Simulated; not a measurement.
A crystal relaxed with r2SCAN+rVV10 in a plane-wave code has space group C2/m (No. 12) and a = 6.213 Å, b = 10.762 Å, c = 6.892 Å, β = 107.2°.

| atom | site | x | y | z |
| --- | --- | --- | --- | --- |
| Xx | 4g | 0.5000 | 0.1677 | 0.0000 |
| P | 4i | 0.0553 | 0.0000 | 0.1701 |
| S | 8j | 0.7401 | 0.3432 | 0.2579 |
| S | 4i | 0.2319 | 0.0000 | 0.7460 |

The r2SCAN gap is indirect, 2.30 eV (k = (1/3, 1/3, 0.401) to Γ), below the direct gap of 2.84 eV at Γ. With HSE06 the valence top lies at k = (1/3, 1/3, 0.401) and the conduction bottom at Γ, 2.88 eV higher; the smallest vertical gap, at Γ, is 3.42 eV. With PBE0 the valence top lies at k = (1/3, 1/3, 0.401) and the conduction bottom at Γ, 3.57 eV higher; the smallest vertical gap, at Γ, is 4.11 eV. Meshes: r2SCAN 6×6×4, HSE06 4×4×2, PBE0 4×4×2.

Question: Which element is Xx?
A. Mg
B. Cd
C. Hg
D. Zn

Answer: B. Xx is Cd: a 10-atom cell of CdPS3 (C2/m) from a materials database. Cd is surrounded by 6 S at 2.72–2.73 Å; P is surrounded by 3 S at 2.03 Å and 1 P at 2.24 Å; S is surrounded by 1 P at 2.03 Å and 2 Cd at 2.72–2.73 Å; S is surrounded by 1 P at 2.03 Å and 2 Cd at 2.72 Å.

No spin polarisation and no zero-point or thermal motion.

The runs are scalar-relativistic, without spin-orbit coupling.

Where an edge lies off the special points, it is a point of the mesh or the k point where a search put PBE's edge or least direct gap, reused for the other functionals, whose own edges may lie a little apart.

Coordinates of k points refer to the reciprocal vectors of the primitive cell of the runs.

The meshes of the hybrids are coarse, so their gaps aren't converged to the digits shown.

Cost: 7 timed runs behind this (inputs of 10 atoms) needed 14 s to 3.1 min of wall time each (median 53 s), on 4 threads of Intel Xeon Platinum 8259CL (Skylake/Cascade Lake). For example: PBE band structure, 16 s; r2SCAN single point, 33 s; r2SCAN+rVV10 relaxation, 2.3 min; PBE0 single point, 3.1 min; HSE06 single point, 3.1 min. Each time covers all that its run computed. The hosts were shared, so the times are rough. The program was a development build.
